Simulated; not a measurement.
EuZn2Sb2

**What was measured.** “Properties of single crystalline AZn2Sb2 (A=Ca,Eu,Yb)”, 2012, arxiv:1202.4004 reports, for a bulk crystal of EuZn2Sb2 at 173 K: lattice constant a 4.4852 ± 0.0004 Å; lattice constant c 7.593 ± 0.001 Å.

Method: PBE+U (U_eff = 6 eV on Eu 4f), scalar-relativistic; collinear spin; PAW, 420 eV, Γ-centred 6×6×4 mesh, 0.05 eV Gaussian smearing; PAW files: the program's generated set soft_2.

```xyz
5
Lattice="4.5591 0.0000 0.0000 -2.2796 3.9483 0.0000 0.0000 0.0000 7.5915" Properties=species:S:1:pos:R:3 pbc="T T T"
Eu    0.0000    0.0000    0.0000
Sb    2.2796    1.3161    5.5655
Sb    0.0000    2.6322    2.0260
Zn    2.2796    1.3161    2.7573
Zn    0.0000    2.6322    4.8342
```

The chain of runs began from a structure of the Materials Project database, expanded in volume; all values here are this work's own. Such entries can be computed or ordered models and not known phases.

Magnetic state: ferromagnetic, site spin moments Eu 6.94 μB.

The cell above was scaled in volume, and shape and atoms were relaxed at each volume within its symmetry. Energies are counted from the cell above.

Cell and atoms are those of this level's equilibrium.

```csv
V (Å³/atom),ΔE (meV/atom),P (GPa),largest moment (μB)
25.83,12.2,2.7,6.92
26.24,6.2,1.9,6.93
26.78,1.5,0.9,6.93
27.33,0.0,0.0,6.94
27.88,1.4,-0.8,6.95
28.42,5.5,-1.5,6.95
29.24,15.9,-2.5,6.96
30.06,30.9,-3.3,6.97
```

Q: What do the points give for the equilibrium volume, the bulk modulus and its pressure derivative (third-order Birch–Murnaghan)?

A: V0 = 27.33 Å³/atom, B0 = 43 GPa, B0′ = 4.4.

B0·V0 = 42.9 GPa × 27.33 Å³ = 7.31 eV/atom sets the scale: near the minimum ΔE ≈ ½ B0 V0 x², with x = V/V0 − 1, and a pressure of 0.4 GPa squeezes the volume by about 1 %. At the ends of the curve: x = −5.5 % predicts 11.0 meV/atom and the run gives 12.2; x = +10.0 % predicts 36.7 meV/atom and the run gives 30.9. The lopsidedness is anharmonic: atoms resist being pushed together more than being pulled apart.

**Against experiment.** Against the measured lattice constant a of EuZn2Sb2, 4.4852 Å (173 K; “Properties of single crystalline AZn2Sb2 (A=Ca,Eu,Yb)”, 2012, arxiv:1202.4004), the calculated 4.559 Å is off by +1.6 %. 2 values of this kind are on record (4.4852 to 4.4873 Å); this one was drawn at random, those with a stated uncertainty first. Against the measured lattice constant c of EuZn2Sb2, 7.593 Å (173 K; “Properties of single crystalline AZn2Sb2 (A=Ca,Eu,Yb)”, 2012, arxiv:1202.4004), the calculated 7.592 Å is off by 0.0 %. 2 values of this kind are on record (7.593 to 7.612 Å); this one was drawn at random, those with a stated uncertainty first. The calculation is for a static lattice, without zero-point motion or thermal expansion.

For elements this heavy, spin–orbit coupling would shift levels and gaps; it isn't included here. The run wasn't fully tested for a lower electronic state. Site moments are of spin, integrated over atomic spheres. Only parallel moments were tried, so the real magnetic order may be another.

Time and hardware: 8 of the runs behind this (inputs of 5 atoms) needed 36 to 57 s of wall time each (median 39 s), on 4 threads of Arm Neoverse V1. Launch command: `dft run input.yaml --threads 4 --pin off --max-ram 7168MiB --backend cpu --events-out ev --progress --plain --runs-dir out`. The hosts were shared, and the program was a development build.
